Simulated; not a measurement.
ZrO2 (Fm-3m), ideal shear of a crystal plane

Theory: DFT PBE, scalar-relativistic, plane waves, PAW. Cutoff 420 eV, Γ-centred 7×7×3 k-points, Gaussian smearing of 0.05 eV. No spin polarisation. Energies are free energies at this smearing, counted from the undisturbed cell; pressure is positive in compression.

Reference structure (relaxed at this level; this fluorite-type form isn't the usual structure):

```xyz
9
Lattice="2.5579 -2.5579 0.0000 2.5579 0.0000 -2.5579 5.1158 5.1158 5.1158" Properties=species:S:1:pos:R:3 pbc="T T T"
Zr    4.2632    4.2632    4.2632
Zr    4.2632    1.7054    1.7054
Zr    4.2632   -0.8525   -0.8525
O     5.5422    0.4264    0.4264
O     0.4264    0.4264    0.4264
O     5.5422    2.9843    2.9843
O     8.1001    2.9843    2.9843
O     2.9843    2.9843    2.9843
O     2.9843    0.4264    0.4264
```

The cut lies on the cell's a–b face, a (1 1 1) plane (indices in the standard cell, whose axes needn't be the Cartesian ones shown) of area 11.33 Å², between layers 1.48 Å apart. Vector c is tilted by f times 1·a + 1·b (length 6.266 Å) with the atoms' Cartesian places fixed: one unrelaxed fault a cell. The traction is dγ/du, the slope of γ against the slip u in Å.

| f | γ (mJ/m²) | traction (GPa) |
| --- | --- | --- |
| 0.0000 | 0 | 0.0 |
| 0.0833 | 782 | 26.9 |
| 0.1667 | 2398 | 30.7 |
| 0.2500 | 3636 | 14.7 |
| 0.3333 | 3939 | 0.0 |
| 0.4167 | 4231 | 17.9 |
| 0.5000 | 6310 | 61.5 |
| 0.5833 | 9647 | 51.7 |
| 0.6667 | 10936 | 0.0 |
| 0.7500 | 9266 | -67.1 |
| 0.8333 | 4724 | -91.2 |
| 0.9167 | 1078 | -44.2 |

Q: Read off the first barrier and the stress needed to climb it, and compare with Frenkel's sinusoid.

A: Among the sampled points the traction first falls to zero at f = 0.333, a slip of 2.09 Å, with γ ≈ 3939 mJ/m², which stands in for the unstable fault energy γ_us, and the steepest sampled slope before it is 30.7 GPa. A sinusoid γ = γ_us sin²(πu/λ) with its maximum there has λ = 4.18 Å and a largest slope πγ_us/λ = 29.6 GPa (1 mJ/m² per Å = 0.01 GPa).

Q: Is there a metastable fault on this line?

A: At f = 0.333 the energy is stationary and rises again beyond: a shelf, or a maximum and a very shallow minimum close together, which these points barely resolve. Further slip along the line climbs to 10936 mJ/m², so from there another slip direction is likely easier.

The cut is rigid; relaxing the faces lowers these energies and usually the stresses.

The gap closes along the scan, which can put kinks into the curve.

Cost: 12 runs of about 4.5 core-minutes in all, on Arm Neoverse N1 (shared hosts).